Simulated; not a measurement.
## Ca2NF: input, output and frames of a trajectory

All numbers below come from DFT PBE, scalar-relativistic, plane waves, PAW. Cutoff 420 eV, shifted (0.5, 0.5, 0.5 steps) 2×2×2 k-points, Fermi–Dirac smearing of 0.22 eV. The mesh is coarse. No spin polarisation.

16 atoms, starting at 1.10 times the perfect crystal's volume (space group I4_1/amd, the cell as given, not relaxed at this level); Langevin thermostat at 2600 K (friction 0.02 fs⁻¹), fixed cell; 127 steps of 2 fs. The run is short and not equilibrated.

Self-consistency was reached.

Command:
```bash
dft run input.yaml --threads 4 --pin off --max-ram 5120MiB --backend cpu --events-out ev --progress --plain --runs-dir out
```

Input:
```yaml
crystal:
  lattice:
    - [2.5388372008, -2.5388372008, 5.3692966311]
    - [2.5388372008, -2.5388372008, -5.3692966311]
    - [5.0776744017, 5.0776744017, 0.0]
  atoms:
    - { symbol: Ca, position: [0.272092, 0.727908, 0.0] }
    - { symbol: Ca, position: [0.772092, 0.227908, 0.5] }
    - { symbol: Ca, position: [0.272092, 0.227908, 0.25] }
    - { symbol: Ca, position: [0.772092, 0.727908, 0.75] }
    - { symbol: Ca, position: [0.727908, 0.272092, 0.0] }
    - { symbol: Ca, position: [0.227908, 0.772092, 0.5] }
    - { symbol: Ca, position: [0.727908, 0.772092, 0.25] }
    - { symbol: Ca, position: [0.227908, 0.272092, 0.75] }
    - { symbol: "N", position: [0.5, 0.5, 0.0] }
    - { symbol: "N", position: [0.0, 0.0, 0.5] }
    - { symbol: "N", position: [0.5, 0.0, 0.25] }
    - { symbol: "N", position: [0.0, 0.5, 0.75] }
    - { symbol: F, position: [0.0, 0.5, 0.25] }
    - { symbol: F, position: [0.5, 0.0, 0.75] }
    - { symbol: F, position: [0.0, 0.0, 0.0] }
    - { symbol: F, position: [0.5, 0.5, 0.5] }
basis:
  ecutwfc: 420
kpoints:
  mp_grid: { grid: [2, 2, 2], shift: [0.5, 0.5, 0.5] }
hamiltonian:
  xc: pbe
scf:
  occupations: { method: fermi_dirac, width: 0.2241 }
  lower_state_search: "off"
  convergence: { dr2_threshold: 1.0e-07 }
output:
  forces: true
  stress: true
md:
  timestep: 2.0
  n_steps: 127
  ensemble: nvt_langevin
  temperature: 2600.0
  initial_velocities: maxwell_boltzmann
  seed: 20066
  friction: 0.02
```

Output (its end):
```
...
md step   127: t =   254.00 fs T =  2216.9 K  F+E_penalty+E_count = -19321.44882012 eV  E_kin = 4.584809 eV  P_inst = -1.6802 GPa (7 SCF iters)
SCF converged after 7 iterations
Free energy (F): -19321.448820 eV
Harris-Foulkes:  -19321.448820 eV  (|F-HF|=1.01e-9)
Internal energy: -19321.312337 eV  (E = F + TS)
E sigma→0 (E₀):  -19321.380579 eV
Entropy (-TS):   -0.136483 eV (-8.530 meV/atom)
Fermi energy:    8.285847 eV
--- Per-component energies (eV) ---
  E_band       = -1164.641791
  E_kinetic    = 3564.543891
  E_local      = -8686.485997  (includes V_loc(G=0)·N_el)
  E_nonlocal   = 984.015283
  E_hartree    = 2957.997000
  E_xc         = -1662.691525
  E_vxc        = -2090.699923  (∫ρ·V_xc dr)
  E_paw        = -8173.892272  (= ΣΔE_a)
  E_vpaw       = -852.018542  (= ΣTr[D̂ρ^β])
  E_aug_tail   = 0.008527  (compensation charges beyond the density's cutoff)
  E_ewald      = -8304.807244
  E_smearing   = -0.136483  (= −TS)
  E_closure    = 0.000000  (closes the sum)
  Σ components = -19321.448820   (vs F -19321.448820, Δ=0.00e0)
--- Forces (eV/Å), atoms counted from 1 ---
  atom   1  Ca     0.43702274     0.34998280     1.72961680
  atom   2  Ca    -1.54748928     1.10614662    -1.60517213
  atom   3  Ca     0.15412761    -0.39090522     1.80626968
  atom   4  Ca     0.69655396     0.87773576     0.50792557
  atom   5  Ca    -0.48373678     0.40523150    -1.42343560
  atom   6  Ca     0.12189479    -1.27287393     0.45450309
  atom   7  Ca     0.00714072    -0.72446223    -1.17805903
  atom   8  Ca     1.01716509    -1.23497270     0.14289895
  atom   9  N      0.09202411    -0.14526514     0.44467252
  atom  10  N      0.39744119     1.73076426    -0.62011033
  atom  11  N     -0.82025683    -1.11808410     0.26102539
  atom  12  N      0.49528216     0.33901993    -0.46774393
  atom  13  F     -0.55845249     0.60634599     0.33144920
  atom  14  F      0.43488846     1.18531618     0.44271639
  atom  15  F     -0.14998184    -1.10450523    -0.39719941
  atom  16  F     -0.29363953    -0.60944286    -0.42936153
  max |Σ_I F_I| component: 3.16e-5 eV/Å
--- Stress (GPa, compression-positive) ---
       -3.154621       0.561068       0.288881
        0.561068      -4.265890      -2.187407
        0.288881      -2.187407      -2.926181
  P = ⅓ Tr σ = -3.4489 GPa (-34.489 kbar)
--- MD trajectory: 127 steps, t = 0.0 → 254.0 fs ---
  final state: T = 2216.9 K   F+E_penalty+E_count = -19321.44882012 eV   E_kin = 4.584809 eV
```

Frames along the run (Å, eV/Å; dE is the potential energy from the first frame):

```xyz
16
Lattice="2.539 -2.539 5.369 2.539 -2.539 -5.369 5.078 5.078 0.000" Properties=species:S:1:pos:R:3:forces:R:3 pbc="T T T" time_fs=0.00 dE_eV=0.0000 T_K=2438
Ca    2.539   -2.539   -2.447    0.000    0.000    0.303
Ca    5.078    0.000    2.922    0.000    0.000    0.303
Ca    2.539    0.000    0.237    0.000    0.000    0.303
Ca    7.617    0.000    0.237    0.000    0.000    0.303
Ca    2.539   -2.539    2.447    0.000    0.000   -0.303
Ca    5.078    0.000   -2.922    0.000    0.000   -0.303
Ca    5.078   -2.539   -0.237    0.000    0.000   -0.303
Ca    5.078    2.539   -0.237    0.000    0.000   -0.303
N     2.539   -2.539    0.000    0.000    0.000    0.000
N     2.539    2.539    0.000    0.000    0.000    0.000
N     2.539    0.000    2.685    0.000    0.000    0.000
N     5.078    2.539   -2.685    0.000    0.000    0.000
F     2.539    0.000   -2.685    0.000    0.000    0.000
F     5.078    2.539    2.685    0.000    0.000    0.000
F     0.000    0.000    0.000    0.000    0.000    0.000
F     5.078    0.000    0.000    0.000    0.000    0.000
16
Lattice="2.539 -2.539 5.369 2.539 -2.539 -5.369 5.078 5.078 0.000" Properties=species:S:1:pos:R:3:forces:R:3 pbc="T T T" time_fs=20.00 dE_eV=2.1171 T_K=1267
Ca    2.450   -2.539   -2.334    0.639    0.412   -0.219
Ca    5.165   -0.009    3.116   -0.535   -0.037   -1.513
Ca    2.580   -0.175    0.386    0.910    0.923   -0.643
Ca    7.591    0.164    0.138    0.118   -1.229    0.803
Ca    2.489   -2.343    2.333    0.440   -0.926    1.521
Ca    4.994   -0.143   -3.189    0.530    0.698    1.062
Ca    5.238   -2.660   -0.165   -0.509    2.019   -0.626
Ca    5.109    2.353   -0.448   -0.728    0.012    1.449
N     2.815   -2.477    0.145   -1.462   -0.800   -1.093
N     2.754    2.581   -0.098    0.084   -0.037    1.379
N     2.663    0.076    2.906   -0.738   -0.648   -1.461
N     5.032    2.399   -2.598    0.809    0.195   -1.169
F     2.418    0.000   -2.576    0.232   -0.345   -0.106
F     5.111    2.443    2.876    0.223    0.564    0.111
F     0.388    0.378    0.165   -0.421   -1.847    0.395
F     5.061   -0.327    0.107    0.407    1.047    0.111
16
Lattice="2.539 -2.539 5.369 2.539 -2.539 -5.369 5.078 5.078 0.000" Properties=species:S:1:pos:R:3:forces:R:3 pbc="T T T" time_fs=40.00 dE_eV=2.7927 T_K=1757
Ca    2.467   -2.533   -2.331    0.685    0.136   -0.196
Ca    5.320    0.041    3.075   -0.821    0.145   -1.169
Ca    2.672   -0.040    0.516    0.338   -0.513   -1.497
Ca    7.640    0.108    0.082    0.624   -0.536    1.041
Ca    2.548   -2.285    2.262    0.250   -1.369    1.747
Ca    5.038   -0.095   -3.281    0.348    0.737    1.748
Ca    5.306   -2.620   -0.166   -1.330    0.309   -0.993
Ca    5.002    2.171   -0.527    3.340   -0.257    1.214
N     2.817   -2.584    0.144   -0.465   -0.233   -1.179
N     3.116    2.647   -0.038   -3.417   -0.009    0.281
N     2.628    0.054    2.814    0.549   -0.216   -0.201
N     5.104    2.267   -2.723    0.153    0.025   -0.779
F     2.612   -0.280   -2.388   -0.052    0.683   -0.378
F     5.410    2.469    2.897   -0.283    0.128    0.249
F     0.436    0.256    0.385   -0.241    0.009    0.038
F     5.133   -0.391    0.249    0.323    0.960    0.074
16
Lattice="2.539 -2.539 5.369 2.539 -2.539 -5.369 5.078 5.078 0.000" Properties=species:S:1:pos:R:3:forces:R:3 pbc="T T T" time_fs=58.00 dE_eV=2.4320 T_K=1364
Ca    2.697   -2.539   -2.369   -0.262    0.151   -0.796
Ca    5.291    0.006    2.901    0.226    0.076    0.198
Ca    2.728    0.100    0.379   -0.677   -1.264   -0.824
Ca    7.689    0.075    0.092    1.112   -0.486    0.786
Ca    2.525   -2.324    2.284    1.595   -1.453   -0.372
Ca    5.168    0.055   -3.278   -0.044   -0.019    1.731
Ca    5.316   -2.561   -0.322   -0.910   -0.376   -0.158
Ca    5.120    2.075   -0.446    0.900    1.333   -0.131
N     2.792   -2.709   -0.139   -0.351    0.408    1.444
N     2.924    2.812   -0.030   -0.538   -1.691   -1.355
N     2.664   -0.136    2.716    1.184    0.855   -0.129
N     5.314    2.237   -2.742   -0.807    0.394    0.423
F     2.850   -0.278   -2.191    0.011    1.017   -0.307
F     5.637    2.470    2.908   -1.603   -0.323    0.176
F     0.402    0.121    0.556    0.163    0.541   -0.518
F     5.213   -0.356    0.412    0.001    0.837   -0.169
16
Lattice="2.539 -2.539 5.369 2.539 -2.539 -5.369 5.078 5.078 0.000" Properties=species:S:1:pos:R:3:forces:R:3 pbc="T T T" time_fs=78.00 dE_eV=2.0467 T_K=2084
Ca    2.944   -2.435   -2.496   -0.827   -0.186    0.594
Ca    5.243   -0.110    2.669    0.366    0.489    2.077
Ca    2.676    0.128    0.190   -0.377   -1.159   -0.068
Ca    7.906    0.034    0.295    0.400   -0.324   -0.491
Ca    2.598   -2.434    2.264   -0.379   -0.717   -0.244
Ca    5.284    0.061   -3.129    0.651   -0.143   -0.259
Ca    5.407   -2.518   -0.416   -0.485   -0.077    0.041
Ca    5.215    2.116   -0.509    0.214    1.160   -0.043
N     2.727   -2.544   -0.176   -0.239   -0.358    0.976
N     2.699    2.550   -0.186    0.174   -0.585    0.978
N     2.671   -0.175    2.594    0.851    0.589    0.103
N     5.060    2.321   -2.731    1.067    0.566   -0.321
F     3.309    0.033   -2.143   -0.868   -0.411   -0.161
F     5.487    2.388    3.077   -0.342    0.221   -0.505
F     0.215    0.049    0.605   -0.071    0.395   -0.833
F     5.305   -0.376    0.568   -0.136    0.540   -1.845
16
Lattice="2.539 -2.539 5.369 2.539 -2.539 -5.369 5.078 5.078 0.000" Properties=species:S:1:pos:R:3:forces:R:3 pbc="T T T" time_fs=98.00 dE_eV=3.6843 T_K=1602
Ca    2.914   -2.330   -2.486    0.291   -0.459   -0.330
Ca    5.258   -0.086    2.678   -0.575   -0.209    0.289
Ca    2.679    0.070    0.039    0.161   -3.859    0.968
Ca    8.071    0.094    0.452   -0.565   -0.093   -2.899
Ca    2.549   -2.604    2.304   -0.502    1.050   -0.665
Ca    5.378   -0.059   -2.948    0.877   -0.401   -1.813
Ca    5.480   -2.451   -0.566   -1.216   -0.145    0.767
Ca    5.225    2.245   -0.625    0.382    0.169    0.585
N     2.672   -2.541   -0.251   -0.542   -0.559    0.894
N     2.406    2.021   -0.016    1.693    4.472    0.115
N     2.749   -0.190    2.439    0.017    0.193    1.204
N     4.982    2.489   -2.921    1.266    0.693    2.387
F     3.439    0.242   -2.275   -1.591   -0.931    0.397
F     5.108    2.356    3.128    0.208   -0.081   -0.414
F     0.114    0.096    0.548    0.097   -0.213   -0.441
F     5.271   -0.193    0.386    0.000    0.376   -1.043
16
Lattice="2.539 -2.539 5.369 2.539 -2.539 -5.369 5.078 5.078 0.000" Properties=species:S:1:pos:R:3:forces:R:3 pbc="T T T" time_fs=118.00 dE_eV=3.1591 T_K=2347
Ca    2.812   -2.271   -2.335    0.375   -0.372   -1.022
Ca    5.375   -0.021    2.808   -0.895   -0.573    0.076
Ca    2.738   -0.201    0.063   -0.349    0.930    1.376
Ca    8.169    0.008    0.471   -1.727    0.048   -1.325
Ca    2.517   -2.690    2.409   -0.010    2.013   -0.821
Ca    5.622   -0.125   -3.048   -2.467   -0.426   -0.418
Ca    5.377   -2.588   -0.611   -0.495    0.300    1.436
Ca    5.208    2.295   -0.563    0.699   -0.691    1.788
N     2.684   -2.601   -0.064   -0.113   -0.399    0.272
N     2.329    2.233    0.112    2.711    0.789   -0.293
N     2.665   -0.148    2.501    0.451    0.006    0.239
N     5.310    2.725   -2.634    0.288   -0.180   -0.827
F     3.203    0.401   -2.261    0.050   -1.441    0.006
F     4.981    2.231    3.234    1.639    0.114   -0.170
F     0.164    0.031    0.451    0.249   -0.317   -0.382
F     5.384   -0.101   -0.070   -0.405    0.199    0.065
16
Lattice="2.539 -2.539 5.369 2.539 -2.539 -5.369 5.078 5.078 0.000" Properties=species:S:1:pos:R:3:forces:R:3 pbc="T T T" time_fs=136.00 dE_eV=2.9386 T_K=2132
Ca    2.856   -2.211   -2.337   -1.203    0.351   -0.581
Ca    5.506   -0.004    2.978   -0.492   -0.830    0.730
Ca    2.846   -0.376    0.382   -0.235    1.919   -1.792
Ca    8.092   -0.048    0.442   -0.834   -0.182   -0.535
Ca    2.416   -2.593    2.474    0.661   -0.023   -0.146
Ca    5.615   -0.185   -3.056   -1.160    0.161    0.662
Ca    5.174   -2.811   -0.652    1.462    0.551    2.083
Ca    5.249    2.267   -0.466    0.652    0.417    0.992
N     2.765   -2.578    0.196    0.505   -0.807   -1.240
N     2.894    2.575    0.101    0.258   -0.108   -0.623
N     2.650   -0.110    2.475   -0.170    0.170    2.011
N     5.498    2.831   -2.572   -0.299   -0.563   -0.905
F     2.983    0.310   -2.244    0.137   -1.007   -0.104
F     5.054    2.148    3.302    1.185    0.677   -0.746
F     0.235    0.040    0.178    0.024    0.170   -0.280
F     5.529    0.111   -0.464   -0.490   -0.896    0.473
16
Lattice="2.539 -2.539 5.369 2.539 -2.539 -5.369 5.078 5.078 0.000" Properties=species:S:1:pos:R:3:forces:R:3 pbc="T T T" time_fs=156.00 dE_eV=4.3459 T_K=1935
Ca    2.812   -2.157   -2.335   -1.200    0.009   -0.766
Ca    5.628    0.045    3.160   -0.320   -1.609   -0.242
Ca    2.858   -0.438    0.525    0.207    0.996   -2.498
Ca    8.026   -0.041    0.386    0.122   -0.344   -1.108
Ca    2.278   -2.512    2.406    0.711   -0.841   -0.071
Ca    5.455   -0.224   -3.040    0.361    0.291   -0.153
Ca    5.225   -2.992   -0.693    0.515    1.186    2.599
Ca    5.472    2.161   -0.454    1.064    1.313   -0.378
N     2.867   -2.802   -0.052    0.088    1.542   -0.062
N     3.468    2.760   -0.063   -1.786   -1.025    2.074
N     2.569   -0.042    2.617   -0.026    0.153   -0.469
N     5.328    3.025   -2.878    0.148   -1.762    1.763
F     2.840    0.069   -2.258    0.391    0.292   -0.083
F     5.209    2.080    3.378   -0.069    1.590   -1.212
F     0.481    0.093    0.082    0.173   -0.393    0.105
F     5.491    0.105   -0.774   -0.380   -1.399    0.500
16
Lattice="2.539 -2.539 5.369 2.539 -2.539 -5.369 5.078 5.078 0.000" Properties=species:S:1:pos:R:3:forces:R:3 pbc="T T T" time_fs=176.00 dE_eV=5.1846 T_K=2034
Ca    2.685   -2.136   -2.536    0.723   -2.526   -0.851
Ca    5.750   -0.033    3.296   -1.957   -1.259    0.373
Ca    2.955   -0.505    0.424    0.476    1.396   -1.126
Ca    8.108   -0.056    0.323   -0.008   -1.086   -1.042
Ca    2.325   -2.559    2.345    0.460   -0.273    0.957
Ca    5.504   -0.194   -2.999    0.343   -0.641   -1.137
Ca    5.277   -3.001   -0.505    1.818    1.478   -0.448
Ca    5.628    2.119   -0.451   -0.513    0.102   -0.244
N     3.227   -2.970   -0.513   -3.295    1.316    2.313
N     3.561    2.739    0.233   -0.125   -0.800   -0.598
N     2.465   -0.132    2.654    1.098   -0.623   -1.346
N     5.149    2.812   -2.906    1.515   -0.503    1.013
F     2.767   -0.163   -2.309    0.128    2.522    0.095
F     5.327    2.061    3.215   -0.304    0.774   -0.446
F     0.781    0.016    0.023   -0.336   -0.415   -0.069
F     5.227   -0.197   -0.954   -0.024    0.537    2.557
16
Lattice="2.539 -2.539 5.369 2.539 -2.539 -5.369 5.078 5.078 0.000" Properties=species:S:1:pos:R:3:forces:R:3 pbc="T T T" time_fs=196.00 dE_eV=3.9605 T_K=3043
Ca    2.563   -2.254   -2.807    2.156   -0.546    0.659
Ca    5.837   -0.353    3.414   -1.149    0.555   -0.865
Ca    3.024   -0.370    0.211    0.741    0.155    0.631
Ca    8.181   -0.284    0.121   -0.468    0.756    0.239
Ca    2.548   -2.635    2.426    0.474    0.416   -0.437
Ca    5.700   -0.256   -2.922   -0.146   -1.007    0.132
Ca    5.356   -2.827   -0.426   -0.484    0.607   -1.167
Ca    5.860    2.184   -0.466   -1.164    0.444    0.834
N     3.083   -2.705   -0.337   -0.771   -0.487    0.555
N     3.573    2.673    0.387   -0.078   -0.862   -2.137
N     2.711   -0.365    2.555    0.514    0.819    0.429
N     5.232    2.764   -2.873    1.826   -1.633    0.358
F     3.016    0.006   -2.487   -0.194   -0.422   -0.281
F     5.508    2.027    2.869   -0.779    0.055    0.670
F     0.915   -0.203   -0.043   -1.694    0.667   -0.290
F     5.070   -0.356   -0.729    1.215    0.484    0.670
16
Lattice="2.539 -2.539 5.369 2.539 -2.539 -5.369 5.078 5.078 0.000" Properties=species:S:1:pos:R:3:forces:R:3 pbc="T T T" time_fs=214.00 dE_eV=3.7331 T_K=2799
Ca    2.634   -2.437   -2.972    2.130    0.022    0.742
Ca    5.886   -0.570    3.469   -0.728    1.842   -2.255
Ca    3.122   -0.260    0.073   -1.840   -0.432    2.143
Ca    8.161   -0.487   -0.028   -0.427    1.732    0.678
Ca    2.735   -2.695    2.515    0.078    0.313   -0.947
Ca    5.757   -0.277   -2.869   -0.419   -0.761   -0.700
Ca    5.341   -2.664   -0.468   -0.219   -0.351   -0.008
Ca    5.943    2.321   -0.333   -2.400   -0.012    0.152
N     2.899   -2.703   -0.095    2.267   -0.040    0.108
N     3.186    2.464    0.232    0.036   -0.739    0.091
N     2.973   -0.373    2.633   -0.145    0.748    0.169
N     5.533    2.641   -2.697    0.131   -1.255    0.243
F     3.261    0.005   -2.708   -0.168   -1.434    0.008
F     5.472    1.952    2.891    0.171    0.332    0.334
F     0.752   -0.111   -0.082   -0.835    0.061    0.087
F     5.136   -0.189   -0.244    2.366   -0.028   -0.845
16
Lattice="2.539 -2.539 5.369 2.539 -2.539 -5.369 5.078 5.078 0.000" Properties=species:S:1:pos:R:3:forces:R:3 pbc="T T T" time_fs=234.00 dE_eV=4.6687 T_K=1672
Ca    2.909   -2.655   -3.062    0.886    0.627    1.609
Ca    5.901   -0.615    3.453   -1.155    0.733   -4.786
Ca    3.207   -0.232    0.010   -0.136   -0.384    1.799
Ca    8.012   -0.555   -0.050   -0.822    1.368    0.493
Ca    2.928   -2.727    2.515    0.014    0.386   -0.882
Ca    5.830   -0.233   -2.952   -0.497   -1.089   -0.227
Ca    5.363   -2.578   -0.326    0.526   -0.601    0.719
Ca    5.748    2.500   -0.279    1.271   -1.188    0.474
N     3.038   -2.725   -0.027   -0.520    0.497    0.998
N     2.943    2.192    0.037    0.827    1.051    2.190
N     3.252   -0.028    2.939   -0.615   -1.435   -1.699
N     5.777    2.100   -2.434   -0.138    0.971   -1.163
F     3.498   -0.337   -2.856   -0.977    0.166    0.640
F     5.488    1.879    2.910    1.220    0.618    0.233
F     0.582    0.173   -0.100   -0.299   -1.328    0.112
F     5.488   -0.061    0.169    0.416   -0.391   -0.511
16
Lattice="2.539 -2.539 5.369 2.539 -2.539 -5.369 5.078 5.078 0.000" Properties=species:S:1:pos:R:3:forces:R:3 pbc="T T T" time_fs=254.00 dE_eV=3.7252 T_K=2217
Ca    3.032   -2.741   -3.009    0.437    0.350    1.730
Ca    5.920   -0.544    3.184   -1.547    1.106   -1.605
Ca    3.236   -0.236   -0.046    0.154   -0.391    1.806
Ca    7.831   -0.408   -0.075    0.697    0.878    0.508
Ca    3.101   -2.708    2.634   -0.484    0.405   -1.423
Ca    5.791   -0.245   -3.070    0.122   -1.273    0.455
Ca    5.459   -2.603   -0.060    0.007   -0.724   -1.178
Ca    5.674    2.545   -0.253    1.017   -1.235    0.143
N     3.004   -2.603    0.091    0.092   -0.145    0.445
N     3.177    2.027    0.089    0.397    1.731   -0.620
N     3.299   -0.081    2.851   -0.820   -1.118    0.261
N     5.714    2.139   -2.536    0.495    0.339   -0.468
F     3.344   -0.442   -2.919   -0.558    0.606    0.331
F     5.686    1.754    2.830    0.435    1.185    0.443
F     0.567    0.176    0.122   -0.150   -1.105   -0.397
F     5.720   -0.121    0.432   -0.294   -0.609   -0.429
```

Wall times with 16 atoms in the input: PBE single point, 0.92 s; PBE dynamics run, 2 min. They ran on 4 threads (processor not recorded). This isn't a like-for-like benchmark. The program was a development build.
